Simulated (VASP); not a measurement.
# In2Se3 (P-1) in VASP: G0W0 quasiparticle levels with PBEsol

Aim: the G0W0 quasiparticle levels of In2Se3 with PBEsol.

Everything below comes from runs of VASP 6.6.1. Logs are shortened: lines on timing, memory, paths and dates and some standing lists are left out, and cuts for length are marked.

## 1. The structure

The typed cell holds 5 atoms: a = 3.975 Å, b = 3.976 Å, c = 9.864 Å, α = 89.81°, β = 89.90°, γ = 60.03°.

The cell comes from a database or a generator and needn't be the stable form of this composition.

## 2. G0W0 quasiparticle levels, PBEsol

Contents of POSCAR:

```
In2Se3
1.0
    3.9754087609      0.0000000000      0.0000000000
    1.9860987340      3.4440312671      0.0000000000
    0.0164400351      0.0283337680      9.8640783640
In Se
2 3
Direct
    0.6668480600      0.6658312300      0.1896293000
    0.3331519400      0.3341687700      0.8103707000
    0.6665612000      0.6688156900      0.6763452800
    0.3334388000      0.3311843100      0.3236547200
    0.0000000000      0.0000000000      0.0000000000
```

Contents of INCAR.step1:

```
ALGO = Normal ; EDIFF = 1E-8
ENCUT = 500 ; GGA = PS
ISMEAR = 0 ; KPAR = 4
LASPH = True ; LCHARG = False
LREAL = False ; LWAVE = True
NELM = 80 ; PREC = Accurate
SIGMA = 0.01
```

Contents of INCAR.step2:

```
ALGO = Exact ; EDIFF = 1E-8
ENCUT = 500 ; GGA = PS
ISMEAR = 0 ; ISTART = 1
KPAR = 4 ; LASPH = True
LCHARG = False ; LOPTICS = True
LREAL = False ; LWAVE = True
NBANDS = 425 ; NELM = 1
PREC = Accurate ; SIGMA = 0.01
```

Contents of INCAR.step3:

```
ALGO = EVGW0 ; EDIFF = 1E-8
ENCUT = 500 ; ENCUTGW = 120
GGA = PS ; ISMEAR = 0
ISTART = 1 ; KPAR = 4
LASPH = True ; LCHARG = False
LREAL = False ; LWAVE = False
NBANDS = 425 ; NBANDSGW = 30
NELMGW = 1 ; NOMEGA = 50
PREC = Accurate ; PRECFOCK = Fast
SIGMA = 0.01
```

Contents of KPOINTS:

```
k-points
0
Gamma
  4 4 1
```

Potentials or basis: VASP PAW PBE potentials, release 64 (In_d_GW, Se_GW).

Run with:

```
cat potpaw_PBE.64/In_d_GW/POTCAR potpaw_PBE.64/Se_GW/POTCAR > POTCAR
cp INCAR.step1 INCAR
mpirun -np 4 vasp_std > vasp.out
cp INCAR.step2 INCAR
mpirun -np 4 vasp_std > vasp.out
cp INCAR.step3 INCAR
mpirun -np 4 vasp_std > vasp.out
```

OUTCAR:

```text
EDIFF = 1E-8
   ENCUT = 500
   ENCUTGW = 120
   GGA = PS
   ISMEAR = 0
   ISTART = 1
   LASPH = True
   LREAL = False
   NELMGW = 1
   PREC = Accurate
   PRECFOCK = Fast

 ion  position               nearest neighbor table
   1  0.667  0.666  0.190-   4 2.65   4 2.65   4 2.65   5 2.96   5 2.96   5 2.96
   2  0.333  0.334  0.810-   3 2.65   3 2.65   3 2.65   5 2.96   5 2.96   5 2.96
   3  0.667  0.669  0.676-   2 2.65   2 2.65   2 2.65
   4  0.333  0.331  0.324-   1 2.65   1 2.65   1 2.65
   5  0.000  0.000  0.000-   1 2.96   2 2.96   1 2.96   2 2.96   2 2.96   1 2.96

  LATTYP: Found a triclinic cell.
 ALAT       =     6.8848328215
 B/A-ratio  =     0.5774154382
 C/A-ratio  =     1.7498277716
 COS(alpha) =     0.0010980696
 COS(beta)  =     0.2881378572
 COS(gamma) =     0.8658899423

  Lattice vectors:

 A1 = (  -5.9615074949,  -3.4440312671,   0.0000000000)
 A2 = (  -3.9754087609,   0.0000000000,   0.0000000000)
 A3 = (  -0.0132287422,  -6.9163963022,  -9.8640783640)

Analysis of symmetry for initial positions (statically):
=====================================================================
 Subroutine PRICEL returns:
 Original cell was already a primitive cell.

 Routine SETGRP: Setting up the symmetry group for a
 triclinic supercell.

 Subroutine GETGRP returns: Found  2 space group operations
 (whereof  2 operations were pure point group operations)
 out of a pool of  2 trial point group operations.

The static configuration has the point symmetry S_2 .

Analysis of symmetry for dynamics (positions and initial velocities):
=====================================================================
 Subroutine PRICEL returns:
 Original cell was already a primitive cell.

 Routine SETGRP: Setting up the symmetry group for a
 triclinic supercell.

 Subroutine GETGRP returns: Found  2 space group operations
 (whereof  2 operations were pure point group operations)
 out of a pool of  2 trial point group operations.

The dynamic configuration has the point symmetry S_2 .

 Subroutine INISYM returns: Found  2 space group operations
 (whereof  2 operations are pure point group operations),
 and found     1 'primitive' translations

----------------------------------------------------------------------------------------

                                     Primitive cell

  volume of cell :     135.0534

  direct lattice vectors                    reciprocal lattice vectors
     3.975408761  0.000000000  0.000000000     0.251546460 -0.145061431 -0.000002564
     1.986098734  3.444031267  0.000000000     0.000000000  0.290357410 -0.000834028
     0.016440035  0.028333768  9.864078364     0.000000000  0.000000000  0.101377946

  length of vectors
     3.975408761  3.975668441  9.864132757     0.290376377  0.290358608  0.101377946

  position of ions in fractional coordinates (direct lattice)
     0.666848060  0.665831230  0.189629300
     0.333151940  0.334168770  0.810370700
     0.666561200  0.668815690  0.676345280
     0.333438800  0.331184310  0.323654720
     0.000000000  0.000000000  0.000000000

  ion indices of the primitive-cell ions
   primitive index   ion index
                 1           1
                 2           2
                 3           3
                 4           4
                 5           5

----------------------------------------------------------------------------------------

 KPOINTS: k-points

Automatic generation of k-mesh.
 Grid dimensions read from file:
 generate k-points for:    4    4    1

 Generating k-lattice:

  Cartesian coordinates                     Fractional coordinates (reciprocal lattice)
     0.062886615 -0.036265358 -0.000000641     0.250000000 -0.000000000 -0.000000000
     0.000000000  0.072589353 -0.000208507     0.000000000  0.250000000 -0.000000000
     0.000000000  0.000000000  0.101377946     0.000000000  0.000000000  1.000000000

  Length of vectors
     0.072594094  0.072589652  0.101377946

  Shift w.r.t. Gamma in fractional coordinates (k-lattice)
     0.000000000  0.000000000  0.000000000

 Subroutine IBZKPT returns following result:
 ===========================================

 Found     10 irreducible k-points:

 Following reciprocal coordinates:
            Coordinates               Weight
  0.000000  0.000000  0.000000      1.000000
  0.250000 -0.000000 -0.000000      2.000000
  0.500000 -0.000000 -0.000000      1.000000
  0.000000  0.250000  0.000000      2.000000
  0.250000  0.250000  0.000000      2.000000
  0.500000  0.250000  0.000000      2.000000
 -0.250000  0.250000  0.000000      2.000000
  0.000000  0.500000  0.000000      1.000000
  0.250000  0.500000  0.000000      2.000000
  0.500000  0.500000  0.000000      1.000000
   k-points           NKPTS =     10   k-points in BZ     NKDIM =     16   number of bands    NBANDS=    425
   number of dos      NEDOS =    301   number of ions     NIONS =      5
   total plane-waves  NPLWV =  64800
   dimension x,y,z NGX =    30 NGY =   30 NGZ =   72
   dimension x,y,z NGXF=    60 NGYF=   60 NGZF=  144
   ions per type =               2   3
   NGX,Y,Z   is equivalent  to a cutoff of  12.55, 12.54, 12.13 a.u.
   NGXF,Y,Z  is equivalent  to a cutoff of  25.09, 25.09, 24.27 a.u.
 SYSTEM =  unknown system
   PREC   = accura    normal or accurate (medium, high low for compatibility)
   ISTART =      1    job   : 0-new  1-cont  2-samecut
   ICHARG =      0    charge: 1-file 2-atom 10-const
   ISPIN  =      1    spin polarized calculation?
   LNONCOLLINEAR =      F non collinear calculations
   LSORBIT =      F    spin-orbit coupling
   LASPH  =      T    aspherical Exc in radial PAW
   ENCUT  =  500.0 eV  36.75 Ry    6.06 a.u.   7.25  7.25 17.98*2*pi/ulx,y,z
   NELM   =     60;   NELMIN=  2; NELMDL=  0     # of ELM steps
   EDIFF  = 0.1E-07   stopping-criterion for ELM
   LREAL  =      F    real-space projection
   EDIFFG = 0.1E-06   stopping-criterion for IOM
   NSW    =      0    number of steps for IOM
   IBRION =     -1    ionic relax: 0-MD 1-quasi-New 2-CG
   NFREE  =      0    steps in history (QN), initial steepest desc. (CG)
   ISIF   =      0    stress and relaxation
   ISYM   =      3    0-nonsym 1-usesym 2-fastsym
   POTIM  = 0.5000    time-step for ionic-motion
   TEBEG  =    0.0;   TEEND  =   0.0 temperature during run
   PSTRESS=    0.0 pullay stress
   NELECT =      44.0000    total number of electrons
   NUPDOWN=      -1.0000    fix difference up-down
   EMIN   =  10.00;   EMAX   =-10.00  energy-range for DOS
   EFERMI =   0.00;   METHOD = LEGACY
   ISMEAR =     0;   SIGMA  =   0.01  broadening in eV -4-tet -1-fermi 0-gaus
   EFERMI_NEDOS =   21; number of points for ismear=-14 and -15
   IALGO  =     38    algorithm
   IMIX   =      4    mixing-type and parameters
     AMIX     =   0.40;   BMIX     =  1.00
     AMIX_MAG =   1.60;   BMIX_MAG =  1.00
  volume/ion in A,a.u.               =      27.01       182.28
  Fermi-wavevector in a.u.,A,eV,Ry     =   1.126481  2.128741 17.265246  1.268960
  Thomas-Fermi vector in A             =   2.263163
   LORBIT       =      0    0 simple, 1 ext, 2 COOP (PROOUT), +10 PAW based schemes
   GGA     = PS    functional components
   LHFCALC =     T    Hartree Fock is set to
   PRECFOCK=fast      Normal, Fast or Accurate (Low or Medium for compatibility)
   ENCUT4O =  -1.0   cutoff for four orbital integrals eV
   NKREDX  =     1    reduce k-point grid by
   NKREDY  =     1    reduce k-point grid by
   NKREDZ  =     1    reduce k-point grid by
   AEXX    =    1.0000 exact exchange contribution
   HFSCREEN=    0.0000 screening length (either q_TF or 0.3 A-1)
   HFSCREENC=   0.0000 screening length for correlation (either q_TF or 0.3 A-1)
   ENCUTFOCK=  -1.0 apply spherical cutoff to Coloumb kernel
   IVDW    =     0    specifies the selected vdW correction
   LEPSILON=     F    determine dielectric tensor
   LRPA    =     F    only Hartree local field effects (RPA)
   LRPAFORCE           =     F    calculate RPA forces
   ENCUTGW             = 120.0    cutoff for response function in eV
   ENCUTGWSOFT         =  96.0    soft cutoff for Coulomb kernel in GW response function in eV
   ENCUTLF             =  -1.0    cutoff for local field effects
   NELMGW              =     1    number of iterations in solving QP/BSE equation
   NELMHF              =     1    number of iterations in the inner HF iteration
   NKREDLFX            =     1    NKREDLFY  =   1   NKREDLFZ  =   1
 non-spin polarized calculation
 Gauss-broadening in eV      SIGMA  =   0.01
  energy-cutoff  :      500.00
  volume of cell :      135.05
 maximum number of plane-waves:      3431
 NGX is ok and might be reduce to    30
  NGX = 16; NGY = 16; NGZ = 40
   NGX = 15   NGY = 15   NGZ = 35
 maximum number of plane-waves:       414

 QP shifts <psi_nk| G(iteration)W_0 |psi_nk>: iteration 1
 for sc-GW calculations column KS-energies equals QP-energies in previous step
 and V_xc(KS)=  KS-energies - (<T + V_ion + V_H > + <T+V_H+V_ion>^1  + <V_x>^1)

 k-point   1 :       0.0000    0.0000    0.0000
  band No.  KS-energies  QP-energies   sigma(KS)   V_xc(KS)     V^pw_x(r,r')   Z            occupation Imag(sigma)

      1     -11.3797     -13.5910     -19.8145     -16.5981     -25.3936       0.6875       2.0000       0.3704
      2     -11.3797     -13.5910     -19.8145     -16.5981     -25.3936       0.6875       2.0000       0.3704
      3     -11.3681     -13.5796     -19.8357     -16.6160     -25.4077       0.6869       2.0000       0.3610
      4     -11.3681     -13.5796     -19.8357     -16.6160     -25.4077       0.6869       2.0000       0.3610
      5     -11.3635     -13.5019     -19.5853     -16.4493     -25.1350       0.6819       2.0000       0.3211
      6     -11.3635     -13.5019     -19.5853     -16.4493     -25.1350       0.6819       2.0000       0.3211
[... 22 lines left out ...]
     29       8.7504       8.9504     -10.0463     -10.3142      -5.1676       0.7466       0.0000      -0.1353
     30       8.7580       8.9585     -10.0491     -10.3175      -5.1693       0.7467       0.0000      -0.1356

 k-point   2 :       0.2500   -0.0000   -0.0000
  band No.  KS-energies  QP-energies   sigma(KS)   V_xc(KS)     V^pw_x(r,r')   Z            occupation Imag(sigma)

      1     -11.6027     -13.5460     -18.9808     -16.1175     -24.8518       0.6787       2.0000       0.4833
      2     -11.5481     -13.5279     -19.1131     -16.2000     -24.9296       0.6796       2.0000       0.4688
      3     -11.3634     -13.5795     -19.8482     -16.6241     -25.4251       0.6873       2.0000       0.3669
      4     -11.3504     -13.5700     -19.8673     -16.6412     -25.4370       0.6880       2.0000       0.3587
      5     -11.3202     -13.5181     -19.7901     -16.5767     -25.2777       0.6840       2.0000       0.2937
      6     -11.3080     -13.5129     -19.8220     -16.6008     -25.3073       0.6845       2.0000       0.2900
[... 22 lines left out ...]
     29       9.0508       9.1591      -9.3918      -9.5368      -4.5932       0.7466       0.0000      -0.1450
     30       9.6601       9.8503      -9.9670     -10.2251      -5.0168       0.7369       0.0000      -0.1877

 k-point   3 :       0.5000   -0.0000   -0.0000
  band No.  KS-energies  QP-energies   sigma(KS)   V_xc(KS)     V^pw_x(r,r')   Z            occupation Imag(sigma)
[... 233 lines left out ...]
     29       9.6198       9.7109      -9.4726      -9.5960      -4.6186       0.7382       0.0000      -0.1846
     30       9.8386       9.9929      -9.7136      -9.9223      -4.8296       0.7395       0.0000      -0.1795

 k-point  10 :       0.5000    0.5000    0.0000
  band No.  KS-energies  QP-energies   sigma(KS)   V_xc(KS)     V^pw_x(r,r')   Z            occupation Imag(sigma)

      1     -11.7616     -13.5847     -18.6026     -15.8995     -24.6216       0.6744       2.0000       0.5341
      2     -11.6683     -13.5702     -18.8626     -16.0574     -24.7825       0.6780       2.0000       0.5116
      3     -11.3631     -13.5801     -19.8437     -16.6173     -25.4128       0.6871       2.0000       0.3610
      4     -11.3420     -13.5612     -19.8791     -16.6485     -25.4415       0.6869       2.0000       0.3523
      5     -11.3314     -13.5208     -19.7491     -16.5478     -25.2388       0.6839       2.0000       0.2964
      6     -11.3091     -13.5112     -19.7999     -16.5839     -25.2757       0.6848       2.0000       0.2952
[... 22 lines left out ...]
     29       8.5480       8.7426     -10.3801     -10.6418      -5.5877       0.7434       0.0000      -0.1427
     30      10.1422      10.3536     -10.1445     -10.4340      -4.9723       0.7305       0.0000      -0.2100
```

It took 9.7 min on 4 MPI ranks of Intel Xeon Platinum 8488C (Sapphire Rapids), shared host; peak memory 3 GiB.

What came out:

```
Band gap on the k mesh, mean-field level : 0.28 eV, indirect (least direct gap 0.48 eV)
Quasiparticle gap                        : 0.68 eV
Least direct quasiparticle gap           : 0.87 eV
```

Caveat: the k mesh is coarse (spacing up to 0.64 Å⁻¹), so the values aren't converged; bands, screening cutoff and mesh are small and nothing is extrapolated, so the quasiparticle values aren't converged; spin-orbit coupling is left out, which moves the levels of the heavy elements; an odd mesh through Γ misses points on the zone boundary, where band edges often lie.
